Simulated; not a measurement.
# Computed properties of BaScO2F (P4/mmm)

All numbers come from a plane-wave code. (Simulation; no magnetic order is allowed.)

Structure: a 5-atom cell of BaScO2F (P4/mmm) from a materials database, at its r2SCAN minimum. Space group P4/mmm (No. 123), tetragonal; a = 4.164 Å, c = 4.161 Å in the conventional setting, 14.43 Å³ an atom. Ba is surrounded by 8 O at 2.94 Å and 4 F at 2.94 Å; Sc is surrounded by 2 F at 2.08 Å and 4 O at 2.08 Å; O is surrounded by 2 Sc at 2.08 Å and 4 Ba at 2.94 Å; F is surrounded by 2 Sc at 2.08 Å and 4 Ba at 2.94 Å.

```cif
data_structure
_symmetry_space_group_name_H-M 'P4/mmm'
_symmetry_Int_Tables_number 123
_cell_length_a 4.1636
_cell_length_b 4.1636
_cell_length_c 4.1612
_cell_angle_alpha 90.000
_cell_angle_beta 90.000
_cell_angle_gamma 90.000
_cell_volume 72.14
loop_
_atom_site_label
_atom_site_type_symbol
_atom_site_symmetry_multiplicity
_atom_site_Wyckoff_symbol
_atom_site_fract_x
_atom_site_fract_y
_atom_site_fract_z
_atom_site_occupancy
Ba1 Ba 1 d 0.50000 0.50000 0.50000 1
Sc1 Sc 1 a 0.00000 0.00000 0.00000 1
O1 O 2 f 0.50000 0.00000 0.00000 1
F1 F 1 b 0.00000 0.00000 0.50000 1
```

Relaxed lattice by functional, symmetry kept:
```csv
functional,k mesh,a (Å),c (Å),volume (Å³/atom)
PBE,6×6×6,4.192,4.196,14.75
r2SCAN,6×6×6,4.164,4.161,14.43
PBEsol,6×6×6,4.141,4.128,14.15
LDA,6×6×6,4.098,4.077,13.70
```

Band edges at fixed r2SCAN geometry:

| level | k mesh | gap (eV) | kind | edges | least direct gap (eV) | rough cost |
| --- | --- | --- | --- | --- | --- | --- |
| LDA | 6×6×6 | 3.01 | indirect | A → Γ | 3.36 | 6 core-seconds |
| PBE | 6×6×6 | 3.14 | indirect | A → Γ | 3.49 | 9 core-seconds |
| PBE+SOC | 6×6×6 | 3.13 | indirect | A → Γ | 3.46 | 50 core-seconds |
| r2SCAN | 6×6×6 | 3.62 | indirect | A → Γ | 3.99 | 14 core-seconds |
| HSE06 | 4×4×4 | 4.84 | indirect | A → Γ | 5.25 | 2.3 core-minutes |
| DDH-PBE0 | 4×4×4 | 5.49 | indirect | A → Γ | 5.90 | 3 core-minutes |
| PBE0 | 4×4×4 | 5.59 | indirect | A → Γ | 6.00 | 2.2 core-minutes |
| LC-ωPBE | 4×4×4 alone | 10.38 | indirect | A → Γ | 10.77 | 80 core-seconds |

PBE: smearing of 0.02 eV; the others have fixed occupations.
Wave cutoffs: 420 eV, 500 eV (r2SCAN).
A mesh marked alone had no extra points solved.
Costs come from shared machines and give only the order; PBE's includes the band path. The runs had 4 threads of Arm Neoverse V1, with other jobs on the host.

HSE06 gives an indirect gap of 4.84 eV, from A to Γ; the least direct gap is 5.25 eV at Γ. Spin-orbit coupling changes the PBE gap by -0.009 eV, to 3.13 eV.

r2SCAN covers 28 % of the step from PBE to HSE06, while HSE06 needs about 10 times r2SCAN's rough cost (on a coarser mesh). For gaps to 0.1 eV, spin-orbit coupling (up to 0.031 eV on PBE's least or direct gap) can be left out. All these functionals give a gap of the same kind, indirect.

r2SCAN (ground state on 6×6×6): The electronic dielectric tensor ε∞ is 4.02 along x and y, 3.56 along z. Born charges, averaged over directions: Ba +2.71, Sc +4.12, O -2.67, F -1.49 e. PBE (ground state on 6×6×6): The electronic dielectric tensor ε∞ is 4.35 along x and y, 3.82 along z. Born charges, averaged over directions: Ba +2.75, Sc +4.19, O -2.71, F -1.52 e.

On the PBEsol cell (a = 4.141 Å, c = 4.128 Å), with PBEsol: One optical level at Γ is imaginary (31i cm⁻¹, printed negative): the cell isn't a minimum and would distort. The clamped-ion dielectric constant comes out as 4.40 along x and y, 3.89 along z. Born charges, averaged over directions: Ba +2.75, Sc +4.19, O -2.71, F -1.52 e.

Only the levels marked +SOC include spin-orbit coupling.
